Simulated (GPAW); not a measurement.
Crystal: SiC (Moissanite 3C).

```
CELL_PARAMETERS angstrom
0.00000 2.17900 2.17900
2.17900 0.00000 2.17900
2.17900 2.17900 0.00000
ATOMIC_POSITIONS crystal
Si 0.00000 0.00000 0.00000
C 0.75000 0.75000 0.75000
```

Base run:

```yaml
Program: GPAW 26.7.0
Functional: revPBE
Potentials_or_basis: the program's PAW data sets (release 1.2.1) made for this functional
Cutoff: 800 eV
Basis: pw
k_mesh: 10 × 10 × 10
Occupations: fermi-dirac, width 0.05 eV
Spin: no spin polarisation
```

Its results: band gap on the k mesh 1.35 eV, indirect (least direct gap 4.55 eV); pressure 7.0 GPa.

Question: The run is repeated on the same cell with these changes: functional from revPBE to LDA; band points from 80 to 100. What comes out?

Answer: Band gap on the k mesh 1.31 eV, indirect (least direct gap 4.51 eV); pressure -3.3 GPa.

Wall-clock times with 2 atoms in the input: revPBE band structure, 29 s; LDA band structure, 31 s. They ran on one thread of Arm Neoverse V1. This isn't a like-for-like benchmark. The hosts were shared with other jobs, which can slow a run.
